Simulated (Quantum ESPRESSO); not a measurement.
SiC (Moissanite 3C):

```
Si C
1.0
     0.00000    2.17900    2.17900
     2.17900    0.00000    2.17900
     2.17900    2.17900    0.00000
Si C
1 1
Direct
  0.00000 0.00000 0.00000
  0.75000 0.75000 0.75000
```

| Property | Result |
| --- | --- |
| Program | Quantum ESPRESSO 7.5 |
| Task | phonons and Raman activities |
| Functional | PBE |
| Potentials or basis | PseudoDojo 0.4.1 SR PBE standard |
| Cutoff | 1116 eV |
| Density cutoff | 4463 eV |
| k mesh | 6 × 6 × 6, shifted |
| Occupations | fermi-dirac, width 0.05 eV |
| Spin | no spin polarisation |
| Mixing beta | 0.5 |
| Most SCF iterations | 120 |
| SCF threshold | 4e-10 Ry |

The cell and the atoms were relaxed first, to 10.50 Å³/atom (a = 3.097 Å, b = 3.097 Å, c = 3.097 Å, α = 60.00°, β = 60.00°, γ = 60.00°), and the response was taken there.

The first run showed a gap, so the response started from a second, tighter run with fixed occupations.

The run gives a transverse optical frequency of 777 cm⁻¹, an electronic dielectric constant of 6.96 and Born charges of ±2.69 e.

Task: What are the longitudinal frequency and the static dielectric constant?

Result: The longitudinal mode lies at 945 cm⁻¹, 168 cm⁻¹ over the transverse one, and the static constant is 10.30. The two agree with the Lyddane-Sachs-Teller relation: (945/777)² = 1.48 and 10.30/6.96 = 1.48.

The Quantum ESPRESSO run behind this (2 atoms in its input) took 9.1 min (wall time) on one thread of Intel Xeon 6975P-C (Granite Rapids). The host was shared with other jobs.
